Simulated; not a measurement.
Input and command of a calculation (plane waves; scalar-relativistic PAW potentials unless the input names others):

```yaml
crystal:
  lattice:
    - [-3.2124033551, 3.2124033551, 2.6218835671]
    - [3.2124033551, -3.2124033551, 2.6218835671]
    - [3.2124033551, 3.2124033551, -2.6218835671]
  atoms:
    - { symbol: Hf, position: [0.6643209136, 0.1643209136, 0.8286418273] }
    - { symbol: Hf, position: [0.1643209136, 0.3356790864, 0.5] }
    - { symbol: Hf, position: [0.3356790864, 0.8356790864, 0.1713581727] }
    - { symbol: Hf, position: [0.8356790864, 0.6643209136, 0.5] }
    - { symbol: Ni, position: [0.25, 0.25, 0.0] }
    - { symbol: Ni, position: [0.75, 0.75, 0.0] }
basis:
  ecutwfc: 420
kpoints:
  mp_grid: { grid: [10, 10, 10] }
hamiltonian:
  xc: pbe
scf:
  occupations: { method: gaussian, width: 0.1 }
  NELM: 400
  max_iter: 80
output:
  forces: true
  eigenvalues: true
  stress: true
```

```bash
dft run input.yaml --threads 1 --pin off --max-ram 2560MiB --backend cpu --events-out ev --progress --plain --runs-dir out
```

Problem. What is wrong with this input?

Solution. The program refuses it, because of a keyword of another program (scf.NELM: not typed → 400). Without that key it is accepted.

Abridged log:
```
Error: YAML parse error: error: line 21 column 3: unknown field `NELM`, expected one of max_iter, algorithm, n_extra_bands, self_checks, convergence, lower_state_search, omitted_lower_state_checks, lower_solution_reach, mixing, occupations, eigensolver, initial_density, exx
  --> <input>:21:3
   |
19 | scf:
20 |   occupations: { method: gaussian, width: 0.1 }
21 |   NELM: 400
   |   ^ unknown field `NELM`, expected one of max_iter, algorithm, n_extra_bands, self_checks, convergence, lower_state_search, omitted_lower_state_checks, lower_solution_reach, mixing, occupations, eigensolver, initial_density, exx
22 |   max_iter: 80
23 | output:
   |
```